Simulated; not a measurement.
AlAs:

```
CELL_PARAMETERS angstrom
0.00000 2.64846 2.64846
2.64846 0.00000 2.64846
2.64846 2.64846 0.00000
ATOMIC_POSITIONS crystal
As 0.00000 0.00000 0.00000
Al 0.50000 0.50000 0.50000
```

Measurements of this composition are mostly on another form, of space group No. 216.

| Property | Result |
| --- | --- |
| Program | unnamed code |
| Task | relaxation of cell and atoms |
| Functional | PBEsol |
| Potentials or basis | all-electron LAPW, scalar-relativistic |
| Basis error allowed | 0.001 eV/atom |
| k mesh | 9 × 9 × 9 |
| Occupations | fermi-dirac, width 0.05 eV |
| Spin | no spin polarisation |

At the start: volume 18.58 Å³/atom.

Problem. Where does the relaxation end?

Solution. Over 4 steps the energy falls by 4.2 meV/atom and the volume is 18.04 Å³/atom (-2.9 %); space group Fm-3m (No. 225, to 0.05 Å).

Step by step:
```tsv
step	energy change (eV)	largest force (eV/Å)	volume (Å³)
1	0.0000	0.0000	37.15
2	-0.0083	0.0000	35.94
3	-0.0084	0.0000	36.09
4	-0.0084	0.0000	36.09
```

Final structure:
```
As Al
1.0
     0.00000    2.62282    2.62282
     2.62282    0.00000    2.62282
     2.62282    2.62282    0.00000
As Al
1 1
Direct
  0.00000 0.00000 0.00000
  0.50000 0.50000 0.50000
```

The PBEsol cell relaxation behind this (2 atoms in its input) took 14 s of wall time on one thread of Arm Neoverse V1, with a peak memory of 0.27 GiB. The command was `dft run input.yaml --threads 1 --pin off --max-ram 3072MiB --backend cpu --events-out ev --progress --plain --runs-dir out`. The host was shared with other jobs. The program was a development build.
